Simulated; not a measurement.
**KBiF6: do the settings matter for the field gradients?**

Cell: a Materials Project structure (computed, not necessarily an observed phase).

Space group P-4c2 (No. 116); a = 5.3850, c = 9.6137 Å.

| site | Wyckoff | site symmetry | x | y | z |
| --- | --- | --- | --- | --- | --- |
| K | 2d | -4.. | 0.5000 | 0.5000 | 0.5000 |
| Bi | 2a | 2.22 | 0.0000 | 0.0000 | 0.2500 |
| F5 | 4f | ..2 | 0.7333 | 0.2667 | 0.2500 |
| F9 | 8j | 1 | 0.1913 | 0.1889 | 0.3960 |

One atom of each set is listed.

Reference run. Method: Kohn–Sham DFT, PBE, plane waves and PAW, scalar-relativistic, 420 eV cutoff, Γ-centred 4×4×2 k-points, Fermi–Dirac smearing 0.02 eV.

Q: The input is changed as follows: `scf.algorithm`: not typed → density_mixing; `kpoints.mp_grid.grid`: [4, 4, 2] → [1, 1, 1]. What happens to V_zz (10²¹ V/m²) and η?

A: 

| site | V_zz reference | η reference | V_zz changed | η changed |
| --- | --- | --- | --- | --- |
| K | 0.56 | 0.00 | 1.46 | 0.00 |
| Bi | -3.94 | 0.15 | -4.24 | 0.40 |
| F5 | 17.99 | 0.08 | 17.60 | 0.16 |
| F9 | 18.50 | 0.02 | 18.41 | 0.01 |

The largest change of V_zz is on K, from 0.56 to 1.46. In per cent, |V_zz| changes by +162 on K, +8 on Bi, -2 to 0 on F (all sites that start above 0.5). Where |V_zz| stays above 0.1, η moves most on Bi, from 0.15 to 0.40. SCF iterations: 7 and 7. In the changed run the k-mesh is coarser than the standard one, so its values aren't converged ones.

On the reference run: Spin–orbit coupling is left out, which by the program's warning shifts gradients at and beside Bi by some per cent, and by up to a factor of two.

Time and hardware: of two timed runs behind this (inputs of 16 atoms), the shorter took 5 s of wall time and the longer 31 s, on one thread of Arm Neoverse V1. Launch command: `dft run input.yaml --threads 1 --pin off --max-ram 2560MiB --backend cpu --events-out ev --progress --plain --runs-dir out`. The hosts were shared with other jobs. The program was a development build.
